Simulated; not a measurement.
Deforming BePd

```
Be Pd
1.0
     2.81300    0.00000    0.00000
     0.00000    2.81300    0.00000
     0.00000    0.00000    2.81300
Be Pd
1 1
Direct
  0.00000 0.00000 0.00000
  0.50000 0.50000 0.50000
```

Atoms are numbered in the order listed.

The cell is COD entry 9008808, as deposited and not checked against the literature; nothing was relaxed.

Spin polarisation is left out, and whether a magnetic state lies lower isn't shown here.

Level of theory: DFT, PBE, all-electron PAW with datasets made for the crystal, scalar-relativistic.

Sampling and basis: a Γ-centred 12×12×12 k mesh, Fermi–Dirac smearing of 0.08 eV, cutoff 280 eV (chosen by the program for this cell), no spin polarisation.

The unchanged cell is at 3.12 GPa, so energy changes include a term −P ΔV where the volume moves.

In a metal, stresses and small energies carry noise from the k mesh.

x, y and z are the Cartesian axes of the cell as listed; fractional coordinates follow a strain, and an engineering shear is twice the off-diagonal strain component.

Question: One change gave: energy change -2 meV/atom; stress change (xx, yy, zz, yz, xz, xy) -3.73, -3.73, -3.17, 0.00, 0.00, 0.00 GPa, compression positive. Which change was it?
A. x and y strained by +1 %, z held
B. equal xy, yz and zx engineering shear strains of +3 %
C. atom 2 (Pd) moved by (0.0693, 0.0693, 0.0693) Å

Answer: A. For equal xy, yz and zx engineering shear strains of +3 %: energy change +6 meV/atom; stress change (xx, yy, zz, yz, xz, xy) 0.34, 0.34, 0.34, -1.93, -1.93, -1.93 GPa, compression positive. For atom 2 (Pd) moved by (0.0693, 0.0693, 0.0693) Å: energy change +15 meV/atom; stress change (xx, yy, zz, yz, xz, xy) 0.81, 0.81, 0.81, 0.57, 0.57, 0.57 GPa, compression positive; change of the force on Pd2 (-0.301, -0.301, -0.301) eV/Å.

Question: What force constant does this one finite step give for Pd2 along its displacement (all its periodic images move with it)?

Answer: k = −ΔF·u/|u|² = 4.35 eV/Å², so the force pulls the atom back.

Time and hardware: 4 timed runs behind this (inputs of 2 atoms) took 7.8 to 13 s of wall time each, on one thread (processor not recorded). The program was a development build.
